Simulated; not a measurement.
CaAu5: what symmetry allows forces and stress to be

```
CELL_PARAMETERS angstrom
0.10656 4.24237 3.89376
4.24237 0.10656 3.89376
4.14627 4.14627 0.20266
ATOMIC_POSITIONS crystal
Ca 0.99407 0.99407 0.01497
Au 0.75234 0.75234 0.74627
Au 0.36300 0.87481 0.38150
Au 0.38002 0.38002 0.86272
Au 0.38576 0.38576 0.36304
Au 0.87481 0.36300 0.38150
```

These are results of DFT PBE, scalar-relativistic, plane waves, PAW, not measurements.

Settings: cutoff 420 eV, Γ-centred mesh 8×8×8 on the computed 6-atom cell, Gaussian smearing of 0.10 eV; no spin polarisation.

This distorted cell has space group Cm, with 2 operations.

Question: Without a calculation: in which directions can each atom feel a force?

Answer: A force must be left unchanged by every operation that keeps its atom in place, so it lies in the space that those operations leave fixed. Atoms that the group maps onto each other feel forces of one size.
```tsv
atom	site symmetry	operations at the site	equivalent to atom	allowed force (Cartesian)
Ca1	m	2	1	in the plane normal to (0.71, -0.71, 0.00)
Au2	m	2	2	in the plane normal to (0.71, -0.71, 0.00)
Au3	1	1	3	any direction
Au4	m	2	4	in the plane normal to (0.71, -0.71, 0.00)
Au5	m	2	5	in the plane normal to (0.71, -0.71, 0.00)
Au6	1	1	3	any direction
```

That leaves 11 independent force components of 18, tied by 2 conditions that the forces sum to zero, so 9 remain. A relaxation in this cell that keeps the symmetry moves the atoms in these directions alone.

Question: And the stress tensor?

Answer: It must be invariant under the point group, which leaves 4 independent components: xx = yy, yz = xz.

Question: Do the computed values obey this?

Answer: Yes. Forces (eV/Å):
```
Ca1 -0.037 -0.037  0.098
Au2  0.048  0.048 -0.029
Au3  0.096 -0.290  0.353
Au4  0.466  0.466 -0.518
Au5 -0.283 -0.283 -0.256
Au6 -0.290  0.096  0.353
```

Stress (GPa, compression positive, xx yy zz yz xz xy): -4.77 -4.77 -3.32 -1.77 -1.77 -0.18. The program imposes the same operations on density, forces and stress, so this confirms the analysis and is no independent test of the calculation.

Spin–orbit coupling is left out, which can shift energies with elements as heavy as these.

Time and hardware: the PBE single point behind this (6 atoms in its input) took 3.3 min of wall time on one thread (processor not recorded). Launch command: `dft run input.yaml --threads 1 --pin off --max-ram 1331MiB --backend cpu --events-out ev --progress --plain --runs-dir out`. The program was a development build.
